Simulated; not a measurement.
**Al₂O₃: why energy differences converge before total energies**

Computed with an electronic-structure code, DFT LDA, scalar-relativistic, plane waves, PAW.

```xyz
5
Lattice="1.5008 0.8665 5.7667 -1.5008 0.8665 5.7667 0.0000 -1.7330 5.7667" Properties=species:S:1:pos:R:3 pbc="T T T"
Al    0.0000    0.0000   13.9623
Al    0.0000    0.0000    5.3066
O     0.0000    0.0000   16.8128
O     0.0000    0.0000    7.2293
O     0.0000    0.0000    3.3475
```

- Γ-centred k-mesh: 12×12×12
- occupation rule: Gaussian smearing, 0.02 eV
- spin treatment: unpolarised

A second cell has all atoms moved and the lattice slightly strained:

```yaml
crystal:
  lattice:
    - [1.45262, 0.85879, 5.71103]
    - [-1.55860, 0.80210, 5.74713]
    - [-0.10208, -1.74329, 5.74146]
  atoms:
    - { symbol: Al, position: [0.78561, 0.78741, 0.84199] }
    - { symbol: Al, position: [0.32272, 0.29924, 0.30286] }
    - { symbol: O, position: [0.97287, 0.99355, 0.93801] }
    - { symbol: O, position: [0.41012, 0.43936, 0.40582] }
    - { symbol: O, position: [0.17268, 0.19290, 0.24597] }
```

It ran on a 10×10×10 mesh, another than the first cell's, which shifts the difference by nearly the same amount at every cutoff. Both were run at several values of the cutoff; energies per atom at zero smearing, errors against the largest value (600 eV), which isn't proved converged itself.

```tsv
cutoff	error, first cell (meV)	error, second cell (meV)
200 eV	4265.82	4237.04
250 eV	1193.38	1211.58
300 eV	305.87	310.57
350 eV	70.70	69.07
420 eV	5.29	5.14
```

At the largest value the second cell lies 151.84 meV/atom above the first. What is the error of that difference at each value, and where does each quantity come within 1 meV/atom?

The error of the difference is the second cell's error less the first's:
```
cutoff difference (meV) its error (meV)
200 eV            123.06           -28.78
250 eV            170.03            18.19
300 eV            156.54             4.70
350 eV            150.21            -1.63
420 eV            151.69            -0.14
```

No value below the largest brings the first cell's total energy within 1 meV/atom, while the difference is there from 420 eV on. Most of the error cancels, by a factor of about 65 in the median. A missing short wave mostly misdescribes the region near each nucleus, which both cells share; what doesn't cancel comes largely from the change of volume and bonding.

This form isn't the usual stable structure of the compound.

Run times: 12 timed runs behind this (LDA single point; inputs of 5 atoms) took 2.9 to 63 s of wall time each (median 20 s), on one thread of various Arm Neoverse and Intel Xeon processors. Launch command: `dft run input.yaml --threads 1 --pin off --max-ram 2560MiB --backend cpu --events-out ev --progress --plain --runs-dir out`. The hosts were shared, so the times are rough. The program was a development build.
